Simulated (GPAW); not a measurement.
# Pd2Au3 in GPAW: relaxation of the atoms with PBE+D3(BJ)

Aim: the relaxation of the atoms of Pd2Au3 with PBE+D3(BJ).

Program: GPAW 26.7.0. These are calculated values, not measurements. Logs are shortened: lines on timing, memory, paths and dates and some standing lists are left out, and cuts for length are marked. The log counts tension as positive stress, the text compression.

## Step 1: The cell of the first run

The cell holds a slab with vacuum, 5 atoms: a = 2.852 Å, b = 2.852 Å, c = 24.224 Å, α = 90.00°, β = 90.00°, γ = 120.00°.

## Step 2: Relaxation of the atoms, PBE+D3(BJ) (the (0 0 1) slab of PdAu, cut from the database cell, not relaxed)

run.py

```python
import numpy as np
from ase.calculators.mixing import SumCalculator
from ase.constraints import FixAtoms
from ase.io import read, write
from ase.optimize import LBFGS
from dftd3.ase import DFTD3
from gpaw import GPAW, PW

atoms = read('POSCAR')
atoms.pbc = (True, True, False)
atoms.set_constraint(FixAtoms([0, 1]))

calc = GPAW(mode=PW(450),
            xc='PBE',
            kpts={'size': (11, 11, 1), 'gamma': True},
            occupations={'name': 'fermi-dirac', 'width': 0.05},
            setups={'Pd': '10'},
            nbands=-43,
            convergence={'density': 1e-05, 'energy': 1e-05},
            mixer={'backend': 'pulay', 'beta': 0.02, 'nmaxold': 8, 'weight': 100.0},
            eigensolver='ppcg',
            maxiter=80,
            poissonsolver={'dipolelayer': 'xy'},
            symmetry={'extra_ids': [1, 1, 0, 0, 0]},
            txt='gpaw.txt')
atoms.calc = SumCalculator([calc, DFTD3(method='pbe', damping='d3bj')])
opt = LBFGS(atoms, trajectory='relax.traj', logfile='-')
done = opt.run(fmax=0.05, steps=60)
calc.write('gs.gpw')
write('result.traj', atoms)
print('Converged:', done)
print('Cell:', atoms.cell.cellpar().round(4))
print('Volume:', round(atoms.get_volume(), 4))
print(atoms.get_scaled_positions().round(5))

v = calc.get_electrostatic_potential().mean(axis=(0, 1))
z = np.arange(len(v)) * atoms.cell[2, 2] / len(v)
ef = calc.get_fermi_level()
np.savetxt('planar.dat', np.c_[z, v], fmt='%.4f')
below, above = np.interp([1.5, atoms.cell[2, 2] - 1.5], z, v) - ef
print(f'Work functions: bottom {below:.4f} eV, top {above:.4f} eV')
print('Dipole moment:', *calc.get_dipole_moment().round(5), 'e A')
```

POSCAR

```
Pd2Au3
1.0
    2.8524526758      0.0000000000      0.0000000000
   -1.4262263379      2.4702964803      0.0000000000
    0.0000000000      0.0000000000     24.2237280140
Au Pd Au Pd Au
1 1 1 1 1
Direct
    0.6666666667      0.3333333333      0.3096137802
    0.0000000000      0.0000000000      0.4048068901
    0.3333333333      0.6666666667      0.5000000000
    0.6666666667      0.3333333333      0.5951931099
    0.0000000000      0.0000000000      0.6903862198
```

Potentials or basis: GPAW PAW data sets (gpaw-data 1.2.1), other valence, pw.

Launch:

```sh
OMP_NUM_THREADS=1 python run.py
```

gpaw.txt:

```text
__  _  _
 | _ |_)|_||  |
 |__||  | ||/\| - 26.7.0

Input parameters:
  mode=PW(ecut=450.00000000000006),
  convergence={'density': 1e-05, 'energy': 1e-05},
  eigensolver=PPCG(niter=2, min_niter=1, max_buffer_mem=209715200, blocksize=None, rr_modulo=5, include_cg=True, promote_inner_dtype=False, tolerances=None),
  kpts=MonkhorstPack(size=(11, 11, 1), gamma=True),
  maxiter=80,
  mixer=Pulay(name='pulay', nmaxold=8, beta=0.02, weight=100.0, sigma=0.015, g_ss=None),
  nbands=-43,
  occupations=Occupations(name='fermi-dirac', width=0.05),
  poissonsolver=PoissonSolver(dipolelayer='xy'),
  setups={'Pd': '10'},
  symmetry=Symmetry(extra_ids=array([1, 1, 0, 0, 0])),
  xc=XC(name='PBE')

Diagonalizing LCAO Hamiltonian
Converting LCAO to pw mode

       Au

           Pd

        Au

       Pd

           Au

Atoms  # Å, Bohr magnetons
|   | symbol |         x |        y |         z |    initial magnetic moments |
|---|--------|-----------|----------|-----------|-----------------------------|
| 0 |     Au |  1.426226 | 0.823432 |  7.500000 | ( 0.0000,  0.0000,  0.0000) |
| 1 |     Pd |  0.000000 | 0.000000 |  9.805932 | ( 0.0000,  0.0000,  0.0000) |
| 2 |     Au | -0.000000 | 1.646864 | 12.111864 | ( 0.0000,  0.0000,  0.0000) |
| 3 |     Pd |  1.426226 | 0.823432 | 14.417796 | ( 0.0000,  0.0000,  0.0000) |
| 4 |     Au |  0.000000 | 0.000000 | 16.723728 | ( 0.0000,  0.0000,  0.0000) |

Unit cell  # Å
| periodic |         x |        y |         z |   lengths |     angles |
|----------|-----------|----------|-----------|-----------|------------|
|      yes |  2.852453 | 0.000000 |  0.000000 |  2.852453 |  90.000000 |
|      yes | -1.426226 | 2.470296 |  0.000000 |  2.852453 |  90.000000 |
|       no |  0.000000 | 0.000000 | 24.223728 | 24.223728 | 120.000000 |

Number of symmetries: 6
Symmetry operations  # r_c * U_cc + t_c -> r_c
|   | kind |            matrix            |
|---|------|------------------------------|
| 0 |  σ   |  1, 1, 0,  0,-1, 0,  0, 0, 1 |
| 1 |  E   |  1, 0, 0,  0, 1, 0,  0, 0, 1 |
| 2 |  C3  |  0, 1, 0, -1,-1, 0,  0, 0, 1 |
| 3 |  σ   |  0,-1, 0, -1, 0, 0,  0, 0, 1 |
| 4 |  σ   | -1, 0, 0,  1, 1, 0,  0, 0, 1 |
| 5 |  C3  | -1,-1, 0,  1, 0, 0,  0, 0, 1 |

BZ-sampling:
  Number of BZ points: 121
  Number of IBZ points: 16

  Monkhorst-Pack size: [11, 11, 1]
  Monkhorst-Pack shift: [0, 0, 0]

K-points  # in reciprocal-cell coordinates
|     |                                coordinates |     weight |
|-----|--------------------------------------------|------------|
|   0 | (  0.00000000,   0.00000000,   0.00000000) | 0.00826446 |
|   1 | (  0.09090909,   0.00000000,   0.00000000) | 0.04958678 |
|   2 | (  0.18181818,  -0.09090909,   0.00000000) | 0.04958678 |
|   3 | (  0.18181818,   0.00000000,   0.00000000) | 0.04958678 |
|   4 | (  0.27272727,  -0.09090909,   0.00000000) | 0.09917355 |
|   5 | (  0.27272727,   0.00000000,   0.00000000) | 0.04958678 |
|   6 | (  0.36363636,  -0.18181818,   0.00000000) | 0.04958678 |
|   7 | (  0.36363636,  -0.09090909,   0.00000000) | 0.09917355 |
|   8 | (  0.36363636,   0.00000000,   0.00000000) | 0.04958678 |
|   9 | (  0.36363636,   0.36363636,   0.00000000) | 0.04958678 |
| ... |                                            |            |
|  15 | (  0.45454545,   0.45454545,   0.00000000) | 0.04958678 |

Plane wave coefficients: 3755
Cutoff: 450.00000000000006 eV

Spin-components: 1 (collinear spins)
Bands:           69
Projectors:      30
Spin-degeneracy: 2
Datatype:        complex128

Parallelization:
  kpt:    1
  domain: 1
  band:   1

Density:
  Valence electrons: 53.0
  Components: 1
  Grid points: [ 14  14 120]
  Charge: 0.0  # |e|

Potential:
  Grid points: [ 14  14 120]

species:
  Au:
    name:    Gold
    Z:       79.0
    valence: 11
    core:    68
    charge:  0.0  # [|e|]
    compensation charges:
      type: gauss
      rc: 0.42  # [Å]
      lmax: 2
    cutoffs:
      filter: 2.33  # [Å]
      core: 2.81  # [Å]
    projectors
    | kind |    occ | energy [eV] | rcut [Å] |
    |------|--------|-------------|----------|
    |   6s |  1.000 |      -5.728 |    1.323 |
    |   6p |  0.000 |      -0.775 |    1.323 |
    |   5d | 10.000 |      -6.891 |    1.323 |
    |    s |        |      21.484 |    1.323 |
    |    p |        |      26.436 |    1.323 |
    |    d |        |      20.321 |    1.323 |

    Using partial waves for Au as LCAO basis

  Pd:
    name:    Palladium
    Z:       46.0
    valence: 10
    core:    36
    charge:  0.0  # [|e|]
    compensation charges:
      type: gauss
      rc: 0.37  # [Å]
      lmax: 2
    cutoffs:
      filter: 2.33  # [Å]
      core: 2.96  # [Å]
    projectors
    | kind |    occ | energy [eV] | rcut [Å] |
    |------|--------|-------------|----------|
    |   5s |  0.000 |      -3.315 |    1.217 |
    |   5p |  0.000 |      -0.314 |    1.323 |
    |   4d | 10.000 |      -4.047 |    1.164 |
    |    s |        |      23.896 |    1.217 |
    |    p |        |      26.897 |    1.323 |
    |    d |        |      23.165 |    1.164 |

    Using partial waves for Pd as LCAO basis

Reference energy: -1824249.794773  # eV

eigensolver:
  PPCG
  Converge bands: occupied
  niter=2

density mixing:
  Pulay-Mixer
  Linear mixing parameters: 0.02
  Old densities: 8
  Fourier metric: weight=100.0, sigma=0.015

occupation numbers:
  Fermi-Dirac:
    width: 0.0500  # eV

<gpaw.new.pw.poisson.DipoleLayerPWPoissonSolver object>
xc functional:
  name: PBE with 2 nearest neighbor stencil

convergence criteria:
- Maximum integral of absolute [dens]ity change: 1e-05 electrons / valence electron
- Maximum [total energy] change in last 3 cyles: 1e-05 eV / valence electron
- Maximum integral of absolute [eigenst]ate change: 4e-08 eV^2 / valence electron
maximum number of iterations: 80

SCF iterations
|iter     | |      energy | eigst |  dens |
|---------|-|-------------|-------|-------|
|iter:   1| |  -19.843155 | +0.11 |       |
|iter:   2| |  -19.206806 | -1.67 | -0.91 |
|iter:   3| |  -17.933353 | -2.37 | -0.93 |
|iter:   4| |  -17.118915 | -2.57 | -1.05 |
|iter:   5| |  -16.891874 | -3.17 | -1.18 |
|iter:   6| |  -16.973522 | -3.89 | -1.25 |
|iter:   7| |  -16.305076 | -1.86 | -1.22 |
|iter:   8| |  -16.301949 | -3.36 | -1.93 |
|iter:   9| |  -16.295730 | -4.34 | -1.95 |
|iter:  10| |  -16.284566 | -4.07 | -1.99 |
|iter:  11| |  -16.284648 | -4.07 | -2.07 |
|iter:  12| |  -16.274815 | -3.94 | -2.20 |
|iter:  13| |  -16.273775 | -4.57 | -2.39 |
|iter:  14| |  -16.271514 | -4.34 | -2.44 |
|iter:  15| |  -16.271500 | -5.87 | -3.30 |
|iter:  16| |  -16.271500c| -6.56 | -3.32 |
|iter:  17| |  -16.271497c| -6.36 | -3.34 |
|iter:  18| |  -16.271496c| -6.77 | -3.48 |
|iter:  19| |  -16.271510c| -6.59 | -3.56 |
|iter:  20| |  -16.271509c| -7.49c| -3.83 |
[... 37 lines left out ...]
|         24 |         0.132 |     2.000 |
|         25 |         1.074 |     2.000 |
|         26 |         1.074 |     2.000 |
|         27 |         1.347 |     1.999 |
[... 8 lines left out ...]
|         36 |        11.906 |     0.000 |
|         37 |        12.321 |     0.000 |
|        ... |               |           |
|         68 |        27.718 |     0.000 |

No gap
No difference between direct/indirect transitions
vacuum-level: 6.972  # V
Workfunctions: 5.252, 5.252 eV (top, bottom)

Forces  # eV/Ang
|        x |       y |        z |
|----------|---------|----------|
|  0.00000 | 0.00000 | -0.34976 |  # Au   0
|  0.00000 | 0.00000 |  0.07633 |  # Pd   1
|  0.00000 | 0.00000 | -0.00002 |  # Au   2
| -0.00000 | 0.00000 | -0.07638 |  # Pd   3
|  0.00000 | 0.00000 |  0.34957 |  # Au   4

       Au

           Pd

        Au

       Pd

           Au

Atoms  # Å, Bohr magnetons
|   | symbol |         x |         y |         z |    initial magnetic moments |
|---|--------|-----------|-----------|-----------|-----------------------------|
| 0 |     Au |  1.426226 |  0.823432 |  7.500000 | ( 0.0000,  0.0000,  0.0000) |
| 1 |     Pd |  0.000000 |  0.000000 |  9.805932 | ( 0.0000,  0.0000,  0.0000) |
| 2 |     Au | -0.000000 |  1.646864 | 12.111864 | ( 0.0000,  0.0000,  0.0000) |
| 3 |     Pd |  1.426226 |  0.823432 | 14.415506 | ( 0.0000,  0.0000,  0.0000) |
| 4 |     Au | -0.000000 | -0.000000 | 16.726163 | ( 0.0000,  0.0000,  0.0000) |
[... 57 lines left out ...]
|         24 |         0.132 |     2.000 |
|         25 |         1.073 |     2.000 |
|         26 |         1.073 |     2.000 |
|         27 |         1.347 |     1.999 |
[... 8 lines left out ...]
|         36 |        11.909 |     0.000 |
|         37 |        12.315 |     0.000 |
|        ... |               |           |
|         68 |        27.706 |     0.000 |

No gap
No difference between direct/indirect transitions
vacuum-level: 6.973  # V
Workfunctions: 5.253, 5.253 eV (top, bottom)

Forces  # eV/Ang
|        x |       y |        z |
|----------|---------|----------|
|  0.00000 | 0.00000 | -0.35004 |  # Au   0
|  0.00000 | 0.00000 |  0.07708 |  # Pd   1
| -0.00000 | 0.00000 | -0.01162 |  # Au   2
| -0.00000 | 0.00000 | -0.04193 |  # Pd   3
|  0.00000 | 0.00000 |  0.32585 |  # Au   4

       Au

           Pd

        Au

       Pd

           Au

Atoms  # Å, Bohr magnetons
|   | symbol |         x |         y |         z |    initial magnetic moments |
|---|--------|-----------|-----------|-----------|-----------------------------|
| 0 |     Au |  1.426226 |  0.823432 |  7.500000 | ( 0.0000,  0.0000,  0.0000) |
| 1 |     Pd |  0.000000 |  0.000000 |  9.805932 | ( 0.0000,  0.0000,  0.0000) |
| 2 |     Au | -0.000000 |  1.646864 | 12.110901 | ( 0.0000,  0.0000,  0.0000) |
| 3 |     Pd |  1.426226 |  0.823432 | 14.404939 | ( 0.0000,  0.0000,  0.0000) |
| 4 |     Au | -0.000000 | -0.000000 | 16.738456 | ( 0.0000,  0.0000,  0.0000) |
[... 62 lines left out ...]
|         24 |         0.132 |     2.000 |
|         25 |         1.069 |     2.000 |
|         26 |         1.069 |     2.000 |
|         27 |         1.349 |     1.999 |
[... 8 lines left out ...]
|         36 |        11.919 |     0.000 |
|         37 |        12.285 |     0.000 |
|        ... |               |           |
|         68 |        27.716 |     0.000 |

No gap
No difference between direct/indirect transitions
vacuum-level: 6.972  # V
Workfunctions: 5.256, 5.253 eV (top, bottom)

Forces  # eV/Ang
|        x |        y |        z |
|----------|----------|----------|
|  0.00000 |  0.00000 | -0.34968 |  # Au   0
| -0.00000 | -0.00000 |  0.07211 |  # Pd   1
|  0.00000 |  0.00000 | -0.05517 |  # Au   2
|  0.00000 |  0.00000 |  0.11577 |  # Pd   3
|  0.00000 |  0.00000 |  0.21709 |  # Au   4

       Au

           Pd

        Au

       Pd

           Au

Atoms  # Å, Bohr magnetons
|   | symbol |         x |         y |         z |    initial magnetic moments |
|---|--------|-----------|-----------|-----------|-----------------------------|
| 0 |     Au |  1.426226 |  0.823432 |  7.500000 | ( 0.0000,  0.0000,  0.0000) |
| 1 |     Pd |  0.000000 |  0.000000 |  9.805932 | ( 0.0000,  0.0000,  0.0000) |
| 2 |     Au | -0.000000 |  1.646864 | 12.109997 | ( 0.0000,  0.0000,  0.0000) |
| 3 |     Pd |  1.426226 |  0.823432 | 14.404593 | ( 0.0000,  0.0000,  0.0000) |
| 4 |     Au | -0.000000 | -0.000000 | 16.739977 | ( 0.0000,  0.0000,  0.0000) |
[... 56 lines left out ...]
|         24 |         0.131 |     2.000 |
|         25 |         1.068 |     2.000 |
|         26 |         1.068 |     2.000 |
|         27 |         1.348 |     1.999 |
[... 8 lines left out ...]
|         36 |        11.920 |     0.000 |
|         37 |        12.282 |     0.000 |
|        ... |               |           |
|         68 |        27.702 |     0.000 |

No gap
No difference between direct/indirect transitions
vacuum-level: 6.973  # V
Workfunctions: 5.257, 5.254 eV (top, bottom)

Forces  # eV/Ang
|        x |        y |        z |
|----------|----------|----------|
| -0.00000 |  0.00000 | -0.34985 |  # Au   0
|  0.00000 |  0.00000 |  0.06749 |  # Pd   1
|  0.00000 | -0.00000 | -0.04649 |  # Au   2
|  0.00000 |  0.00000 |  0.12119 |  # Pd   3
|  0.00000 |  0.00000 |  0.20807 |  # Au   4

# Writing to gs.gpw (mode='')
```

Wall time 7.9 min (1 thread of Arm Neoverse V1, shared host); peak memory 0.25 GiB.

What came out:

```
Free energy                     : -18.9072 eV
Energy gained by relaxing       : 0.5 meV/atom
Ionic steps                     : 4
Band gap on the k mesh          : none (metal or under the smearing width)
Dispersion energy per atom      : -0.524 eV
Dipole across the slab          : 0.00 e·Å
Work function of the upper face : 5.26 eV
Work function of the lower face : 5.25 eV
```

Step by step:
| step | energy change (eV) | largest force (eV/Å) |
| --- | --- | --- |
| 1 | 0.0000 | 0.1706 |
| 2 | -0.0007 | 0.1709 |
| 3 | -0.0024 | 0.1704 |
| 4 | -0.0025 | 0.1705 |

Final structure:
```xyz
5
Lattice="2.8525 0.0000 0.0000 -1.4262 2.4703 0.0000 0.0000 0.0000 24.2237" Properties=species:S:1:pos:R:3 pbc="T T T"
Au    1.4262    0.8234    7.5000
Pd    0.0000    0.0000    9.8059
Au    0.0000    1.6469   12.1100
Pd    1.4262    0.8234   14.4046
Au    0.0000    0.0000   16.7400
```

Caveat: the cutoff is short for stress and forces, so pressures can be off by a GPa or more; the real-space grid changes only in steps as the cell moves. The run has no spin-orbit coupling, so splittings on Au are missing.
